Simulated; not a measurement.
Geometry optimisation: input, command and trajectory.

```yaml
crystal:
  lattice:
    - [4.1383542554, 0.0, 0.0]
    - [0.0, 2.9431851617, 3.0131209906]
    - [0.0, -2.9431851617, 3.0131209906]
  atoms:
    - { symbol: Zr, position: [0.5, 0.5075320128, 0.5075320128] }
    - { symbol: Pb, position: [0.0, -0.0521927809, -0.0521927809] }
    - { symbol: O, position: [0.5, 0.5619565849, 0.0307192359] }
    - { symbol: O, position: [0.5, 0.0307192359, 0.5619565849] }
    - { symbol: O, position: [0.0, 0.5589849472, 0.5589849472] }
basis:
  ecutwfc: 500
kpoints:
  mp_grid: { grid: [6, 6, 6] }
hamiltonian:
  xc: r2scan
scf:
  occupations: { method: gaussian, width: 0.02 }
output:
  forces: true
  stress: true
  eigenvalues: true
relax:
  adjacent_minimum: "off"
  f_tol: 0.005
  max_steps: 80
  cell: { stress_tol: 0.05 }
```

```bash
dft run input.yaml --threads 2 --pin off --max-ram 5120MiB --backend cpu --events-out ev --progress --plain --runs-dir out
```

Theory: DFT r2SCAN, scalar-relativistic, plane waves, PAW.

Of 4 frames 3 are shown, positions in Å and forces in eV/Å; the SCF threshold varies from step to step. Steps run on the plane waves of an earlier cell, with a Pulay correction in the pressure. The basis is chosen afresh for the last frame, the zero of the energies, and at times for earlier ones too; energy and pressure can step there, also at an unchanged geometry. Where two frames share a geometry here, they differ by under 2 meV/atom and 0.3 GPa.

```xyz
5
Lattice="4.1384 0.0000 0.0000 0.0000 2.9432 3.0131 0.0000 -2.9432 3.0131" Properties=species:S:1:pos:R:3:forces:R:3 pbc="T T T" step=1 free_energy_over_end_meV_per_atom=0.02 pressure_GPa=0.01
Zr    2.0692    0.0000    3.0585    0.0000    0.0000    0.0004
Pb    0.0000    0.0000   -0.3145    0.0000    0.0000    0.0034
O     2.0692    1.5635    1.7858    0.0000    0.0086   -0.0022
O     2.0692   -1.5635    1.7858    0.0000   -0.0086   -0.0022
O     0.0000    0.0000    3.3686    0.0000    0.0000    0.0007
5
Lattice="4.1356 0.0000 0.0000 0.0000 2.9482 3.0094 0.0000 -2.9482 3.0094" Properties=species:S:1:pos:R:3:forces:R:3 pbc="T T T" step=2 free_energy_over_end_meV_per_atom=0.01 pressure_GPa=-0.03
Zr    2.0678    0.0000    3.0528    0.0000    0.0000    0.0058
Pb    0.0000    0.0000   -0.3109    0.0000    0.0000   -0.0080
O     2.0678    1.5666    1.7828    0.0000    0.0064    0.0011
O     2.0678   -1.5666    1.7828    0.0000   -0.0064    0.0011
O     0.0000    0.0000    3.3646    0.0000    0.0000   -0.0001
5
Lattice="4.1348 0.0000 0.0000 0.0000 2.9470 3.0111 0.0000 -2.9470 3.0111" Properties=species:S:1:pos:R:3:forces:R:3 pbc="T T T" step=4 free_energy_over_end_meV_per_atom=0.00 pressure_GPa=0.00
Zr    2.0674    0.0000    3.0551    0.0000    0.0000   -0.0029
Pb    0.0000    0.0000   -0.3125    0.0000    0.0000   -0.0011
O     2.0674    1.5662    1.7843    0.0000    0.0015    0.0016
O     2.0674   -1.5662    1.7843    0.0000   -0.0015    0.0016
O     0.0000    0.0000    3.3666    0.0000    0.0000    0.0007
```

Time: 49 s on 2 threads of Arm Neoverse V1, with other jobs on the host, peak memory 0.51 GiB.

Spin–orbit coupling is left out, which can shift energies with elements as heavy as these.